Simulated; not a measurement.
Clean, relaxed (010) surface of P, space group Cmce (No. 64) (top face towards +c; atoms held fixed, by place in the list: 1, 2, 3, 4):

```yaml
crystal:
  lattice:
    - [3.32252, 0.00000, 0.00000]
    - [0.00000, 4.16686, 0.00000]
    - [0.00000, 0.00000, 24.26412]
  atoms:
    - { symbol: P, position: [0.50000, 0.92810, 0.35031] }
    - { symbol: P, position: [0.00000, 0.57190, 0.35031] }
    - { symbol: P, position: [0.50000, 0.07190, 0.43968] }
    - { symbol: P, position: [0.00000, 0.42810, 0.43968] }
    - { symbol: P, position: [0.00000, 0.92782, 0.55997] }
    - { symbol: P, position: [0.50000, 0.57218, 0.55997] }
    - { symbol: P, position: [0.00000, 0.07324, 0.64913] }
    - { symbol: P, position: [0.50000, 0.42676, 0.64913] }
```

All numbers below come from DFT PBE+D3(BJ), scalar-relativistic, plane waves, PAW. Settings: cutoff 420 eV, Γ-centred mesh 9×7×1 on the computed 8-atom cell, Gaussian smearing of 0.10 eV; no spin polarisation. The cell repeats along c with a dipole correction in the vacuum.

OH is put at the bridge (P-P) at (0.25, 0.75) site, one adsorbate per 13.8 Å², and relaxed. E_ads counts from the clean slab and the free adsorbate (spin-polarised where it has unpaired electrons); negative means bound. Heights count from the highest slab atom after relaxation. Bonded neighbours lie within 1.25 times the sum of covalent radii (1.35 for H) and, on that scale, within 12 % of the closest. With the adsorbate the cell is lengthened along c to keep the vacuum.

Q: How strongly does it bind, and where does its anchoring atom end?

A: -2.51 eV; at (0.46, 0.25), 1 bonded neighbour (P), largest slab move 0.8 Å.

Q: How high does its anchoring atom sit over the highest slab atom, and what is the shortest contact with the surface?

A: 1.70 Å; O–P 1.70 Å.

Q: The clean slab's gap is 0.12 eV. What is it with the adsorbate?

A: None (metal or semimetal).

Q: Does the adsorbate stay in one piece?

A: Yes.

Each end is the local minimum or symmetric point that its start leads to. The slab is only 7.3 Å thick, so the energies aren't converged with thickness.

Spin polarisation was left out, and a magnetic state may lie lower.

Wall times, where recorded: PBE+D3(BJ) cell relaxation (4 atoms), 1.7 min on one thread; PBE+D3(BJ) relaxation (5 runs, 2 to 10 atoms), 71 s to 4.6 min each on 1 to 2 threads. They ran on various Arm Neoverse and Intel Xeon processors (where recorded). Launch command of the longest: `dft run input.yaml --threads 2 --pin off --max-ram 5120MiB --backend cpu --events-out ev --progress --plain --runs-dir out`. Each time covers all that its run computed. Some hosts were shared with other jobs. The program was a development build.
